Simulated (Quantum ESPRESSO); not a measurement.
Runs of Quantum ESPRESSO 7.5 on LaAg. The structure is cubic, space group Pm-3m (No. 221). The conventional cell has a = 3.760 Å, b = 3.760 Å, c = 3.760 Å, α = 90.00°, β = 90.00°, γ = 90.00°. La (site symmetry m-3m) is surrounded by 8 Ag at 3.26 Å. Ag (site symmetry m-3m) is surrounded by 8 La at 3.26 Å. 

```csv
task,level,potentials or basis,cell,k mesh,cutoff (eV),SCF threshold,symmetry,form of the LDA correlation,gap on the mesh (eV),pressure (GPa),V0 of scaled cells (Å³/atom),B0 (GPa)
single point,PBEsol,GBRV 1.5 PBEsol,as given,7 × 7 × 7,762,4e-10 Ry,-,-,none,-0.5,-,-
single point,PBEsol,GBRV 1.5 PBEsol,"atoms moved at random, drawn with an rms of 0.05 Å",7 × 7 × 7,762,4e-10 Ry,-,-,none,-0.4,-,-
band structure,PBEsol,GBRV 1.5 PBEsol,as given,7 × 7 × 7,762,4e-10 Ry,-,-,none,-0.5,-,-
equation of state,PBEsol,GBRV 1.5 PBEsol,as given,7 × 7 × 7,762,4e-10 Ry,-,-,-,-,26.44,58
equation of state,r2SCAN,SG15 PBE 1.2,as given,5 × 5 × 5,952,1e-08 Ry,off,-,-,-,27.88,53
equation of state,LDA,GBRV 1.5 LDA,as given,7 × 7 × 7,762,4e-10 Ry,-,PZ81,-,-,(b),(a)
```

Alike in all rows: no spin polarisation; smearing fermi-dirac 0.05 eV.

Question: Estimate the missing entries.

Answer: (a) 65; (b) 25.50.

Caveats: some levels on the path didn't converge (some runs); spin-orbit coupling is left out, which moves the levels of the heavy elements (some runs); the potentials were made for another functional, which shifts forces and pressure (some runs).

A k mesh can miss the band edges, and the runs leave out spin-orbit coupling on Ag, La.

A gap of «none» marks a metal or a gap under the smearing width.

Wall-clock times with 2 atoms in the input: PBEsol band structure, 77 s; PBEsol single point (2 runs), 33 s to 2.1 min each; LDA equation of state, 3.2 min; PBEsol equation of state, 3.6 min; r2SCAN equation of state, 14 min. They ran on 2 MPI ranks of Arm Neoverse V2. Launch command of the longest: `OMP_NUM_THREADS=1 mpirun -n 2 pw.x -nk 2 -in pw.in > pw.out`. The times give a sense of scale, and aren't a controlled comparison. The hosts were shared with other jobs, which can slow a run.
